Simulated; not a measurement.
**CuPd (Skaergaardite) under changes of volume**

One of the cells (13.339 Å³/atom); the others are scaled copies at fixed shape and fractional positions:

```
Pd Cu
1.0
     2.98800    0.00000    0.00000
     0.00000    2.98800    0.00000
     0.00000    0.00000    2.98800
Pd Cu
1 1
Direct
  0.50000 0.50000 0.50000
  0.00000 0.00000 0.00000
```

| Quantity | Value |
| --- | --- |
| Program | unnamed code |
| Functional | PBE |
| Potentials or basis | all-electron LAPW, scalar-relativistic |
| Cutoff | 318 eV (chosen from the basis error) |
| Basis error allowed | 0.0005 eV/atom |
| k mesh | 9 × 9 × 9 |
| Occupations | fermi-dirac, width 0.05 eV |
| Spin | no spin polarisation |

```csv
volume (Å³/atom),energy over the lowest point (meV/atom),pressure (GPa)
12.538,55.97,17.2
12.805,31.54,12.4
13.072,14.64,8.1
13.339,?,?
13.605,0.00,1.0
13.872,0.80,-1.9
14.139,6.18,-4.5
```

Problem. What does the run at 13.339 Å³/atom give?

Solution. Energy over the lowest point 4.38 meV/atom; pressure 4.4 GPa.

Worked out: A Birch-Murnaghan fit of order 3 (a polynomial in V^(-2/3)) to the other rows has its minimum at 13.69 Å³/atom with B0 = V·E''(V) = 153 GPa and B' = 5.3. It gives 4.38 meV/atom at 13.339 Å³/atom, against the run's 4.38, and -dE/dV = 4.3 GPa, against 4.4.

Energies are extrapolated to zero smearing.

Run times: 7 timed runs behind this (PBE single point; inputs of 2 atoms) took 5.9 to 7.3 s of wall time each (median 7 s), on one thread of Intel Xeon 6975P-C (Granite Rapids). Launch command: `dft run input.yaml --threads 1 --pin off --max-ram 3072MiB --backend cpu --events-out ev --progress --plain --runs-dir out`. The hosts were shared with other jobs. The program was a development build.
